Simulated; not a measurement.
The system is YN.

```
Y N
1.0
     0.00000    2.43850    2.43850
     2.43850    0.00000    2.43850
     2.43850    2.43850    0.00000
Y N
1 1
Direct
  0.00000 0.00000 0.00000
  0.50000 0.50000 0.50000
```

Base run:

```yaml
Program: an electronic-structure code
Functional: PBEsol
Potentials_or_basis: all-electron LAPW, scalar-relativistic
Cutoff: 246 eV
Density_cutoff: 983 eV
Basis_error_allowed: 0.001 eV/atom
k_mesh: 9 × 9 × 9
Occupations: fermi-dirac, width 0.05 eV
Spin: no spin polarisation
```

Its results: band gap on the k mesh 0.16 eV, indirect (least direct gap 0.56 eV); pressure -2.1 GPa.

Q: The run is repeated on the same cell with these changes: functional from PBEsol to LDA. What comes out?

A: Band gap on the k mesh 0.15 eV, indirect (least direct gap 0.55 eV); pressure -5.9 GPa.

LDA binds more tightly than PBEsol, so the same cell stands under less pressure.

Caveats: an odd mesh through Γ misses points on the zone boundary, where band edges often lie (some runs).

Not every run made on this cell is shown here.

Wall time of the runs with 2 atoms in the input: PBEsol single point, 6.4 s on one thread of Arm Neoverse V2; LDA band structure, 12 s on one thread of AMD EPYC 7R43 (Zen 3). This isn't a like-for-like benchmark. The hosts were shared, and the program was a development build.
